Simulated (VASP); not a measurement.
The system is NbB2.

```
CELL_PARAMETERS angstrom
3.08600 0.00000 0.00000
-1.54300 2.67255 0.00000
0.00000 0.00000 3.30600
ATOMIC_POSITIONS crystal
Nb 0.00000 0.00000 0.00000
B 0.33333 0.66667 0.50000
B 0.66667 0.33333 0.50000
```

```yaml
Program: VASP 6.6.1
Task: relaxation of cell and atoms
Functional: PBEsol
Potentials_or_basis: VASP PAW PBE potentials, release 64 (Nb_sv, B)
Cutoff: 520 eV
k_mesh: 3 × 3 × 2
Occupations: gaussian, width 0.1 eV
Spin: no spin polarisation
```

At the start: pressure 3.4 GPa; volume 9.09 Å³/atom.

How do energy, volume and symmetry change on relaxing?

Over 7 steps the energy falls by 2.6 meV/atom and the volume is 9.18 Å³/atom (+1.0 %); space group P6/mmm (No. 191, to 0.05 Å).

The path:
| step | energy change (eV) | largest force (eV/Å) | pressure (GPa) | volume (Å³) |
| --- | --- | --- | --- | --- |
| 1 | 0.0000 | 0.0000 | 3.37 | 27.27 |
| 2 | 0.0004 | 0.0000 | -5.14 | 28.03 |
| 3 | -0.0066 | 0.0000 | -1.01 | 27.64 |
| 4 | -0.0075 | 0.0000 | -0.03 | 27.53 |
| 5 | -0.0077 | 0.0000 | -0.33 | 27.57 |
| 6 | -0.0077 | 0.0000 | 0.34 | 27.51 |
| 7 | -0.0077 | 0.0000 | 0.01 | 27.54 |

Final structure:
```xyz
3
Lattice="3.1099 0.0000 0.0000 -1.5549 2.6933 0.0000 0.0000 0.0000 3.2877" Properties=species:S:1:pos:R:3 pbc="T T T"
Nb    0.0000    0.0000    0.0000
B     0.0000    1.7955    1.6438
B     1.5549    0.8977    1.6438
```

Caveat: the k mesh is coarse (spacing up to 0.95 Å⁻¹), so the values aren't converged; the PAW data sets were made with another functional, which shifts forces and pressure a little.

Cost: the PBEsol cell relaxation behind this (3 atoms in its input) took 24 s (wall time) on one MPI rank of Intel Xeon Platinum 8259CL (Skylake/Cascade Lake). Command: `mpirun -np 1 vasp_std > vasp.out`. The host was shared with other jobs.
